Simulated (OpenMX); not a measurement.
# PbSe (Clausthalite) (Fm-3m) in OpenMX: a series of runs, part 2 of 2

OpenMX 3.8.5.

## 3. Single point, PBE, 28.67 Å³/atom

PbSe.dat

```
System.CurrrentDirectory             ./
System.Name                          PbSe
DATA.PATH                            ./DFT_DATA13
level.of.stdout                      1
level.of.fileout                     0
Species.Number                       2
<Definition.of.Atomic.Species
  Pb  Pb8.0-s3p2d2           Pb_PBE13
  Se  Se7.0-s3p2d1           Se_PBE13
Definition.of.Atomic.Species>

Atoms.Number                         2
Atoms.SpeciesAndCoordinates.Unit     FRAC
<Atoms.SpeciesAndCoordinates
    1  Pb    0.0000000000    0.0000000000    0.0000000000   7.000  7.000
    2  Se    0.5000000000    0.5000000000    0.5000000000   3.000  3.000
Atoms.SpeciesAndCoordinates>

Atoms.UnitVectors.Unit               Ang
<Atoms.UnitVectors
     0.0000000000    3.0606500000    3.0606500000
     3.0606500000    0.0000000000    3.0606500000
     3.0606500000    3.0606500000    0.0000000000
Atoms.UnitVectors>

scf.XcType                           GGA-PBE
scf.SpinPolarization                 off
scf.ElectronicTemperature            580.226
scf.energycutoff                     500.0
scf.maxIter                          100
scf.EigenvalueSolver                 band
scf.Kgrid                            9 9 9
scf.Mixing.Type                      rmm-diisk
scf.Init.Mixing.Weight               0.05
scf.Min.Mixing.Weight                0.001
scf.Max.Mixing.Weight                0.3
scf.Mixing.History                   25
scf.Mixing.StartPulay                8
scf.criterion                        1.0e-8
MD.Type                              nomd
```

Potentials or basis: OpenMX 2013 PBE set, Pb8.0-s3p2d2, Se7.0-s3p2d1, fixed grid of 48 × 48 × 48 points.

The run is started by

```sh
openmx PbSe.dat -nt 1 > PbSe.std
```

The run converged. Its results:

```
Free energy      : -2037.4819 eV
Mulliken charges : Pb +0.28; Se -0.28 e
```

Caveat: the basis has few d functions beyond the semicore shells, which can make volumes several per cent too large; Mulliken charges move with the basis; this odd mesh misses L, where the gap lies, so gap, dielectric constants and Born charges aren't listed; the basis of atomic orbitals isn't converged, which shifts pressures, moduli and gaps.

## 4. Single point, PBE, 28.10 Å³/atom (volume scaled by 0.98)

Edit PbSe.dat of step 3 so:

```diff
@@ -20,5 +20,5 @@
 <Atoms.UnitVectors
-     0.0000000000    3.0606500000    3.0606500000
-     3.0606500000    0.0000000000    3.0606500000
-     3.0606500000    3.0606500000    0.0000000000
+     0.0000000000    3.0401081059    3.0401081059
+     3.0401081059    0.0000000000    3.0401081059
+     3.0401081059    3.0401081059    0.0000000000
 Atoms.UnitVectors>
@@ -28,3 +28,2 @@
 scf.ElectronicTemperature            580.226
-scf.energycutoff                     500.0
 scf.maxIter                          100
@@ -40 +39,3 @@
 MD.Type                              nomd
+scf.Ngrid                            48 48 48
+scf.energycutoff                     500.0
```

The run is started by

```sh
openmx PbSe.dat -nt 1 > PbSe.std
```

It converged, with:

| Item | Value |
| --- | --- |
| Free energy | -2037.4541 eV |
| Mulliken charges | Pb +0.28; Se -0.28 e |

Caveat: the basis has few d functions beyond the semicore shells, which can make volumes several per cent too large; Mulliken charges move with the basis; this odd mesh misses L, where the gap lies, so gap, dielectric constants and Born charges aren't listed; the basis of atomic orbitals isn't converged, which shifts pressures, moduli and gaps.

## 5. Single point, PBE, 29.24 Å³/atom (volume scaled by 1.02)

Edit PbSe.dat of step 4 so:

```diff
@@ -20,5 +20,5 @@
 <Atoms.UnitVectors
-     0.0000000000    3.0401081059    3.0401081059
-     3.0401081059    0.0000000000    3.0401081059
-     3.0401081059    3.0401081059    0.0000000000
+     0.0000000000    3.0809197960    3.0809197960
+     3.0809197960    0.0000000000    3.0809197960
+     3.0809197960    3.0809197960    0.0000000000
 Atoms.UnitVectors>
```

The run is started by

```sh
openmx PbSe.dat -nt 1 > PbSe.std
```

It converged, with:

```
Free energy      : -2037.5010 eV
Mulliken charges : Pb +0.27; Se -0.27 e
```

Caveat: the basis has few d functions beyond the semicore shells, which can make volumes several per cent too large; Mulliken charges move with the basis; this odd mesh misses L, where the gap lies, so gap, dielectric constants and Born charges aren't listed; the basis of atomic orbitals isn't converged, which shifts pressures, moduli and gaps.

## 6. Single point, PBE, 27.52 Å³/atom (volume scaled by 0.96)

Edit PbSe.dat of step 5 so:

```diff
@@ -20,5 +20,5 @@
 <Atoms.UnitVectors
-     0.0000000000    3.0809197960    3.0809197960
-     3.0809197960    0.0000000000    3.0809197960
-     3.0809197960    3.0809197960    0.0000000000
+     0.0000000000    3.0192847941    3.0192847941
+     3.0192847941    0.0000000000    3.0192847941
+     3.0192847941    3.0192847941    0.0000000000
 Atoms.UnitVectors>
```

Potentials or basis: OpenMX 2013 PBE set, Pb8.0-s3p2d2, Se7.0-s3p2d1, fixed grid of 48 × 48 × 48 points.

The run is started by

```sh
openmx PbSe.dat -nt 1 > PbSe.std
```

It converged, with:

| Property | Result |
| --- | --- |
| Free energy | -2037.4167 eV |
| Mulliken charges | Pb +0.29; Se -0.29 e |

Caveat: the basis has few d functions beyond the semicore shells, which can make volumes several per cent too large; Mulliken charges move with the basis; this odd mesh misses L, where the gap lies, so gap, dielectric constants and Born charges aren't listed; the basis of atomic orbitals isn't converged, which shifts pressures, moduli and gaps.

## 7. Single point, PBE, 29.82 Å³/atom (volume scaled by 1.04)

Edit PbSe.dat of step 6 so:

```diff
@@ -20,5 +20,5 @@
 <Atoms.UnitVectors
-     0.0000000000    3.0192847941    3.0192847941
-     3.0192847941    0.0000000000    3.0192847941
-     3.0192847941    3.0192847941    0.0000000000
+     0.0000000000    3.1009263293    3.1009263293
+     3.1009263293    0.0000000000    3.1009263293
+     3.1009263293    3.1009263293    0.0000000000
 Atoms.UnitVectors>
```

The run is started by

```sh
openmx PbSe.dat -nt 1 > PbSe.std
```

Results (log left out):

```
Free energy      : -2037.5123 eV
Mulliken charges : Pb +0.27; Se -0.27 e
```

Caveat: the basis has few d functions beyond the semicore shells, which can make volumes several per cent too large; Mulliken charges move with the basis; this odd mesh misses L, where the gap lies, so gap, dielectric constants and Born charges aren't listed; the basis of atomic orbitals isn't converged, which shifts pressures, moduli and gaps.

## 8. Single point, PBE, 26.95 Å³/atom (volume scaled by 0.94)

Edit PbSe.dat of step 7 so:

```diff
@@ -20,5 +20,5 @@
 <Atoms.UnitVectors
-     0.0000000000    3.1009263293    3.1009263293
-     3.1009263293    0.0000000000    3.1009263293
-     3.1009263293    3.1009263293    0.0000000000
+     0.0000000000    2.9981702236    2.9981702236
+     2.9981702236    0.0000000000    2.9981702236
+     2.9981702236    2.9981702236    0.0000000000
 Atoms.UnitVectors>
```

The run is started by

```sh
openmx PbSe.dat -nt 1 > PbSe.std
```

The run converged. Its results:

| Property | Result |
| --- | --- |
| Free energy | -2037.3686 eV |
| Mulliken charges | Pb +0.30; Se -0.30 e |

Caveat: the basis has few d functions beyond the semicore shells, which can make volumes several per cent too large; Mulliken charges move with the basis; this odd mesh misses L, where the gap lies, so gap, dielectric constants and Born charges aren't listed; the basis of atomic orbitals isn't converged, which shifts pressures, moduli and gaps.

## 9. Single point, PBE, 30.39 Å³/atom (volume scaled by 1.06)

Edit PbSe.dat of step 8 so:

```diff
@@ -20,5 +20,5 @@
 <Atoms.UnitVectors
-     0.0000000000    2.9981702236    2.9981702236
-     2.9981702236    0.0000000000    2.9981702236
-     2.9981702236    2.9981702236    0.0000000000
+     0.0000000000    3.1206779849    3.1206779849
+     3.1206779849    0.0000000000    3.1206779849
+     3.1206779849    3.1206779849    0.0000000000
 Atoms.UnitVectors>
```

Potentials or basis: OpenMX 2013 PBE set, Pb8.0-s3p2d2, Se7.0-s3p2d1, fixed grid of 48 × 48 × 48 points.

The run is started by

```sh
openmx PbSe.dat -nt 1 > PbSe.std
```

Results (log left out):

| Property | Result |
| --- | --- |
| Free energy | -2037.5164 eV |
| Mulliken charges | Pb +0.26; Se -0.26 e |

Caveat: the basis has few d functions beyond the semicore shells, which can make volumes several per cent too large; Mulliken charges move with the basis; this odd mesh misses L, where the gap lies, so gap, dielectric constants and Born charges aren't listed; the basis of atomic orbitals isn't converged, which shifts pressures, moduli and gaps.

## 10. Equation of state, PBE

This step only gathers the single runs of the series.

The run converged. Its results:

```
Equilibrium volume : 30.47 Å³/atom (rough: see the caveat)
Bulk modulus       : 47 GPa (rough)
```

Energy against volume, from the lowest point:
```
volume (Å³/atom)  energy (meV/atom)
          26.951              73.92
          27.524              49.88
          28.097              31.16
          28.671              17.25
          29.244               7.72
          29.818               2.10
          30.391               0.00
```

Caveat: the basis has few d functions beyond the semicore shells, which can make volumes several per cent too large; this odd mesh misses L, where the gap lies, so gap, dielectric constants and Born charges aren't listed; the minimum lies near or beyond the end of the volumes run; volumes in these bases differ from converged ones by about 1 %, for some elements by several; the basis of atomic orbitals isn't converged, which shifts pressures, moduli and gaps.

## 11. Against experiment

Step 2. A measured gap of PbSe is 0.28 eV (direct; 300 K; a printed reference work, monograph); the calculated 0.31 eV misses it by +0.03 eV. 2 values of this kind are on record (0.15 to 0.28 eV); this one was drawn at random. Spin-orbit coupling on Pb, Se is left out. The value is that of PBE in an atomic basis (OpenMX 2013 PBE set, Pb8.0-s3p2d2, Se7.0-s3p2d1, grid cutoff 500 Ry), whose error adds to the functional's,, without temperature or zero-point motion.
